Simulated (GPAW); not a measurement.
NbC (Niobocarbide) in GPAW: convergence with plane-wave cutoff (eV)

NbC (Niobocarbide):

```
Nb C
1.0
     0.00000    2.23455    2.23455
     2.23455    0.00000    2.23455
     2.23455    2.23455    0.00000
Nb C
1 1
Direct
  0.00000 0.00000 0.00000
  0.50000 0.50000 0.50000
```

* Program: GPAW 26.7.0
* Task: convergence study
* Functional: r2SCAN
* Potentials or basis: GPAW PAW data sets (gpaw-data 1.2.1)
* Cutoff: 300 eV
* Basis: pw
* k mesh: 10 × 10 × 10
* Occupations: fermi-dirac, width 0.05 eV
* Spin: no spin polarisation

These are the settings of the first run; the series varies plane-wave cutoff (eV), with any setting tied to it.

Hardware: 1 thread of Arm Neoverse V1 (shared host).

```
plane-wave cutoff (eV)  energy less the tightest run, at zero smearing (meV/atom)  pressure (GPa)  SCF cycles  CPU time (s)  peak memory (GiB)
                   300                                                     339.37          -14.49          11            24               0.23
                   350                                                     140.80           -6.48          10            22               0.23
                   400                                                      55.04           -1.64          10            24               0.24
                   500                                                      15.36            1.51          10            49               0.25
                   600                                                      11.77            1.86          10            51               0.25
                   700                                                       9.27            1.76          10            41               0.26
                   800                                                       6.21            1.73          10            78               0.27
                  1000                                                       1.65            1.83          10            98               0.29
                  1200                                                       0.00            1.91          10           150               0.32
```

Against the tightest run, the pressure stays within 0.1 GPa from 1000 on. Not settled before the last step: the energy (to 1 meV/atom). The tightest run that finished is the yardstick and may itself not be fully converged.

Caveat, for the tightest run too: the PAW data sets were made with another functional, which shifts forces and pressure a little.
